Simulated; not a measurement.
# CrI2

The computed numbers are results of PBE, scalar-relativistic (collinear spin) in a plane-wave PAW code at 420 eV, 8×8×2 k-mesh, Gaussian smearing of 0.05 eV. The datasets are the program's generated set soft_2.

```
Cr I
1.0
     2.08664   -3.50454    0.00000
     2.08664    3.50454    0.00000
     0.00000    0.00000   14.83043
Cr I
2 4
Direct
  0.33605 0.66395 0.87960
  0.66395 0.33605 0.37960
  0.66107 0.33893 0.77087
  0.33893 0.66107 0.27087
  0.98890 0.01110 0.48853
  0.01110 0.98890 0.98853
```

The chain of runs began from a cell as deposited in COD, expanded in volume. The relaxation kept the space group but changed the cell's proportions, one axis by 10 % at equal volume, so the results may not describe the measured structure. The database's entry of this formula in the relaxed cell's space group, Cmc2_1, has axes of 3.915 × 7.560 × 13.553 Å and 33.43 Å³/atom (1973), the relaxed one 4.173 × 7.009 × 14.830 Å and 36.15.

Magnetic state: ferromagnetic, site spin moments Cr 3.67 μB.

Path: Γ–Y–C0 | Σ0–Γ–Z–A0 | E0–T–Y | Γ–S–R–Z–T, with Γ = (0.000, 0.000, 0.000), Y = (0.500, -0.500, 0.000), C0 = (0.661, -0.339, 0.000), Σ0 = (0.339, 0.339, 0.000), Z = (0.000, 0.000, -0.500), A0 = (0.339, 0.339, -0.500), E0 = (0.661, -0.339, -0.500), T = (0.500, -0.500, -0.500), S = (0.500, 0.000, 0.000), R = (0.500, 0.000, -0.500) in reciprocal vectors of the calculation's cell.

Levels between -4 and 4 eV from the Fermi level at the path's named points:
| point | spin | below E_F (eV) | above E_F (eV) |
| --- | --- | --- | --- |
| Γ | up | -3.50 -3.50 -3.49 -3.48 -2.94 -2.13 -1.88 -1.87 -1.86 -1.83 -1.77 -1.77 -1.70 -1.69 -1.47 -1.42 | 0.19 0.22 0.37 0.40 2.42 3.25 3.31 3.55 |
| Γ | down | -2.95 -2.83 -2.81 -2.80 -2.78 -2.15 -1.87 -1.86 -1.85 -1.83 | 1.48 1.48 1.51 1.53 1.70 1.70 2.34 2.36 2.53 2.56 2.96 3.69 3.78 |
| Y | up | -3.55 -3.48 -3.48 -3.44 -3.31 -3.23 -3.22 -3.18 -1.71 -1.71 -1.49 -1.49 -1.42 -1.42 | 0.04 0.12 0.23 0.32 2.28 2.51 3.65 3.85 |
| Y | down | -3.31 -3.22 -3.14 -3.08 -3.02 -2.90 -2.90 -2.84 | 1.09 1.12 2.01 2.04 2.06 2.06 2.51 2.57 2.63 2.70 3.17 3.43 |
| C0 and Σ0 | up | -3.83 -3.82 -3.44 -3.35 -3.34 -3.27 -1.58 -1.57 -1.38 -1.35 -1.25 -1.24 -0.25 -0.17 -0.06 | 0.05 3.35 3.41 |
| C0 and Σ0 | down | -3.70 -3.68 -3.09 -2.97 -2.96 -2.86 | 1.78 1.78 1.99 2.01 2.02 2.03 2.18 2.21 2.44 2.50 |
| Z | up | -3.50 -3.50 -3.49 -3.49 -2.54 -2.54 -1.87 -1.87 -1.85 -1.85 -1.77 -1.77 -1.69 -1.69 -1.43 -1.43 | 0.20 0.20 0.39 0.39 2.93 2.93 3.29 3.29 |
| Z | down | -2.82 -2.82 -2.79 -2.79 -2.53 -2.53 -1.86 -1.86 -1.85 -1.85 | 1.48 1.48 1.52 1.52 1.70 1.70 2.35 2.35 2.55 2.55 3.51 3.51 3.75 3.75 |
| A0 and E0 | up | -3.84 -3.84 -3.38 -3.38 -3.31 -3.31 -1.58 -1.58 -1.36 -1.36 -1.25 -1.25 -0.20 -0.20 -0.02 -0.02 | 3.31 3.31 |
| A0 and E0 | down | -3.71 -3.71 -2.99 -2.99 -2.93 -2.93 | 1.78 1.78 2.00 2.00 2.03 2.03 2.19 2.19 2.47 2.47 |
| T | up | -3.49 -3.49 -3.46 -3.46 -3.29 -3.29 -3.20 -3.20 -1.71 -1.71 -1.49 -1.49 -1.42 -1.42 | 0.08 0.08 0.27 0.27 2.45 2.45 3.68 3.68 |
| T | down | -3.23 -3.23 -3.12 -3.12 -2.99 -2.99 -2.86 -2.86 | 1.10 1.10 2.02 2.02 2.06 2.06 2.52 2.52 2.67 2.67 3.45 3.45 |
| S | up | -3.59 -3.48 -3.48 -3.44 -3.29 -3.19 -2.97 -2.96 -1.83 -1.82 -1.46 -1.46 -1.30 -1.30 | 0.04 0.10 0.25 0.28 2.40 2.67 3.75 |
| S | down | -3.31 -3.22 -3.04 -2.92 -2.88 -2.88 -2.85 -2.83 | 1.02 1.04 1.99 2.01 2.10 2.11 2.49 2.53 2.75 2.80 3.26 3.53 |
| R | up | -3.52 -3.52 -3.46 -3.46 -3.25 -3.25 -2.97 -2.97 -1.83 -1.83 -1.46 -1.46 -1.30 -1.30 | 0.07 0.07 0.26 0.26 2.59 2.59 3.80 3.80 |
| R | down | -3.23 -3.23 -3.00 -3.00 -2.89 -2.89 -2.84 -2.84 | 1.03 1.03 2.00 2.00 2.10 2.10 2.51 2.51 2.75 2.75 3.58 3.58 |

(1) By these bands, is it a metal or an insulator, and if it has a gap, where are the band edges on this path?

Answer:

(1) A metal: bands cross the Fermi level.

For elements this heavy, spin–orbit coupling would shift levels and gaps; it isn't included here. The run wasn't fully tested for a lower electronic state. Site moments are of spin, integrated over atomic spheres. The structure is built of weakly bound layers, and this functional has no dispersion term, so their spacing and all that hangs on it (volume, the soft elastic constants, low modes, dielectric constants) are poorly given. Compounds of this kind are often insulators, Mott or charge-transfer ones with an open 3d shell, so the metal found may come from the functional, which lacks a U or exact exchange, or from the structure.

Timing: a run of the calculation behind this (6 atoms in its input, 3 SCF iterations) took 2.8 min on 4 threads of Arm Neoverse V2, with a peak memory of 2.7 GiB. Command: `dft run input.yaml --threads 4 --pin off --max-ram 7168MiB --backend cpu --events-out ev --progress --plain --runs-dir out`. The host was shared, so the time is rough. The program was a development build.
